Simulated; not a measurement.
Runs of the program on Pb. The structure is monoclinic, space group C2/m (No. 12). The conventional cell has a = 6.077 Å, b = 3.501 Å, c = 6.452 Å, α = 90.00°, β = 109.14°, γ = 90.00°. Pb (site symmetry m) is surrounded by 10 Pb at 3.34 to 3.51 Å. This isn't the form of Pb at room conditions, which is fcc.

```csv
task,level,cutoff (eV),basis error allowed,pressure (GPa),V0 of scaled cells (Å³/atom),B0 (GPa),largest force (eV/Å)
equation of state,PBEsol,-,0.001 eV/atom,-,31.05,46,-
equation of state,PBEsol,-,0.0005 eV/atom,-,31.05,46,-
band structure,r2SCAN,174,0.001 eV/atom,-0.4,-,-,0.15
band structure,LDA,175,0.001 eV/atom,-3.2,-,-,(a)
single point,PBEsol,174,0.001 eV/atom,-1.8,-,-,0.14
equation of state,r2SCAN,-,0.001 eV/atom,-,(b),43,-
```

Alike in all rows: potentials or basis all-electron LAPW, scalar-relativistic; no spin polarisation; cell as given; k mesh 9 × 9 × 5; smearing fermi-dirac 0.05 eV.

Fill in the values left out.

(a) 0.18; (b) 32.14.

Caveats: the cell was scaled at fixed shape and fractional positions, which overstates the stiffness of a crystal with free parameters, most of all of layers and chains (some runs).

Not every run made on this cell is shown here.

Timing: 6 timed runs behind this (inputs of 2 atoms) took 25 s to 4.8 min of wall time each (median 1.7 min), on one thread of various AMD EPYC, Arm Neoverse and Intel Xeon processors. Of these: r2SCAN band structure, 25 s; PBEsol equation of state (2 runs), 2.8 to 4.8 min each. Each time covers all that its run computed. The hosts were shared, and the program was a development build.
